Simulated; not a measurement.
Band structure of HCl

```
H Cl
1.0
     2.91250   -2.52650    0.00000
     2.91250    2.52650    0.00000
     0.00000    0.00000    5.37300
H Cl
2 2
Direct
  0.91900 0.08100 0.83000
  0.08100 0.91900 0.33000
  0.75000 0.25000 0.00000
  0.25000 0.75000 0.50000
```

Atoms are numbered in the order listed.

The cell comes from COD entry 9016437, which wasn't checked; take it as a given geometry.

The calculation used an electronic-structure code, DFT, PBE, all-electron LAPW, scalar-relativistic.

The runs use a Γ-centred 8×8×6 k mesh, Fermi–Dirac smearing of 0.01 eV, basis error target 1 meV/atom, no spin polarisation.

Points in fractions of the reciprocal vectors of this cell: Γ (0, 0, 0), Y (0.5, 0.5, 0), F0 (0.562, 0.438, 0), Δ0 (0.438, -0.438, 0), Z (0, 0, -0.5), B0 (0.438, -0.438, -0.5), G0 (0.562, 0.438, -0.5), T (0.5, 0.5, -0.5). The path joins them by straight lines in the order Γ–Y–F0–Δ0–Γ–Z–B0–G0–T; legs that retrace an earlier one aren't tabulated. Energies are in eV from the top of the valence band.

Metal or insulator at this level of theory?

An insulator or semiconductor: gap 5.84 eV, direct at Γ.

Tabulate bands 14 to 18, counted from the lowest band of the run, along the path.


| k (1/Å) | point | band 14 | band 15 | band 16 | band 17 | band 18 |
| --- | --- | --- | --- | --- | --- | --- |
| 0.00 | Γ | -0.42 | -0.39 | 0.00 | 5.84 | 7.60 |
| 0.15 |  | -0.45 | -0.41 | -0.11 | 5.98 | 7.58 |
| 0.31 |  | -0.53 | -0.46 | -0.41 | 6.35 | 7.45 |
| 0.46 |  | -0.68 | -0.64 | -0.52 | 6.72 | 7.24 |
| 0.62 |  | -0.75 | -0.71 | -0.56 | 6.92 | 7.01 |
| 0.77 |  | -0.85 | -0.72 | -0.58 | 6.82 | 6.91 |
| 0.92 |  | -0.92 | -0.72 | -0.59 | 6.69 | 6.82 |
| 1.08 | Y | -0.94 | -0.72 | -0.59 | 6.65 | 6.78 |
| 1.10 |  | -0.95 | -0.72 | -0.59 | 6.65 | 6.79 |
| 1.12 |  | -0.95 | -0.72 | -0.59 | 6.66 | 6.79 |
| 1.14 |  | -0.95 | -0.72 | -0.59 | 6.67 | 6.81 |
| 1.17 |  | -0.96 | -0.72 | -0.59 | 6.69 | 6.83 |
| 1.19 |  | -0.97 | -0.73 | -0.58 | 6.71 | 6.86 |
| 1.21 |  | -0.97 | -0.73 | -0.58 | 6.74 | 6.89 |
| 1.23 | F0 | -0.98 | -0.73 | -0.57 | 6.77 | 6.93 |
| 1.44 |  | -1.05 | -0.75 | -0.51 | 7.10 | 7.31 |
| 1.64 |  | -1.12 | -0.66 | -0.40 | 7.56 | 7.79 |
| 1.84 |  | -1.16 | -0.46 | -0.34 | 7.94 | 8.09 |
| 2.05 |  | -1.16 | -0.46 | -0.34 | 7.94 | 8.09 |
| 2.25 |  | -1.12 | -0.66 | -0.40 | 7.56 | 7.79 |
| 2.46 |  | -1.05 | -0.75 | -0.51 | 7.10 | 7.31 |
| 2.66 | Δ0 | -0.98 | -0.73 | -0.57 | 6.77 | 6.93 |
| 2.82 |  | -1.07 | -0.77 | -0.51 | 7.12 | 7.34 |
| 2.97 |  | -1.15 | -0.78 | -0.41 | 7.58 | 7.83 |
| 3.13 |  | -1.12 | -0.74 | -0.30 | 7.78 | 8.07 |
| 3.28 |  | -0.86 | -0.65 | -0.19 | 7.23 | 8.09 |
| 3.44 |  | -0.62 | -0.54 | -0.09 | 6.54 | 7.90 |
| 3.59 |  | -0.45 | -0.45 | -0.02 | 6.03 | 7.69 |
| 3.75 | Γ | -0.42 | -0.39 | 0.00 | 5.84 | 7.60 |
| 3.83 |  | -0.44 | -0.39 | 0.00 | 5.90 | 7.63 |
| 3.92 |  | -0.48 | -0.37 | -0.02 | 6.07 | 7.73 |
| 4.00 |  | -0.55 | -0.35 | -0.04 | 6.34 | 7.89 |
| 4.08 |  | -0.63 | -0.32 | -0.07 | 6.69 | 8.11 |
| 4.17 |  | -0.70 | -0.28 | -0.11 | 7.09 | 8.31 |
| 4.25 |  | -0.74 | -0.24 | -0.15 | 7.51 | 8.20 |
| 4.33 | Z | -0.77 | -0.20 | -0.20 | 7.90 | 7.90 |
| 4.49 |  | -0.75 | -0.24 | -0.24 | 7.84 | 7.84 |
| 4.65 |  | -0.71 | -0.36 | -0.36 | 7.68 | 7.68 |
| 4.80 |  | -0.68 | -0.54 | -0.54 | 7.48 | 7.48 |
| 4.96 |  | -0.73 | -0.70 | -0.70 | 7.38 | 7.38 |
| 5.11 |  | -0.92 | -0.77 | -0.77 | 7.40 | 7.40 |
| 5.27 |  | -1.07 | -0.87 | -0.87 | 7.55 | 7.55 |
| 5.42 | B0 | -1.17 | -0.97 | -0.97 | 7.71 | 7.71 |
| 5.63 |  | -1.13 | -0.79 | -0.79 | 7.57 | 7.57 |
| 5.83 |  | -1.08 | -0.52 | -0.52 | 7.37 | 7.37 |
| 6.04 |  | -1.04 | -0.30 | -0.30 | 7.17 | 7.17 |
| 6.24 |  | -1.04 | -0.30 | -0.30 | 7.17 | 7.17 |
| 6.44 |  | -1.08 | -0.52 | -0.52 | 7.37 | 7.37 |
| 6.65 |  | -1.13 | -0.79 | -0.79 | 7.57 | 7.57 |
| 6.85 | G0 | -1.17 | -0.97 | -0.97 | 7.71 | 7.71 |
| 6.87 |  | -1.18 | -0.97 | -0.97 | 7.73 | 7.73 |
| 6.90 |  | -1.19 | -0.98 | -0.98 | 7.74 | 7.74 |
| 6.92 |  | -1.20 | -0.99 | -0.99 | 7.76 | 7.76 |
| 6.94 |  | -1.20 | -1.00 | -1.00 | 7.77 | 7.77 |
| 6.96 |  | -1.20 | -1.00 | -1.00 | 7.77 | 7.77 |
| 6.98 |  | -1.21 | -1.00 | -1.00 | 7.78 | 7.78 |
| 7.01 | T | -1.21 | -1.00 | -1.00 | 7.78 | 7.78 |

Kohn–Sham gaps of semilocal functionals usually fall short of measured ones.

Time and hardware: the run behind this (4 atoms in its input) took 3.2 min of wall time on one thread of Arm Neoverse V1. Command: `dft run input.yaml --threads 1 --pin off --max-ram 3072MiB --backend cpu --events-out ev --progress --plain --runs-dir out`. The host was shared, so the time is rough. The program was a development build.
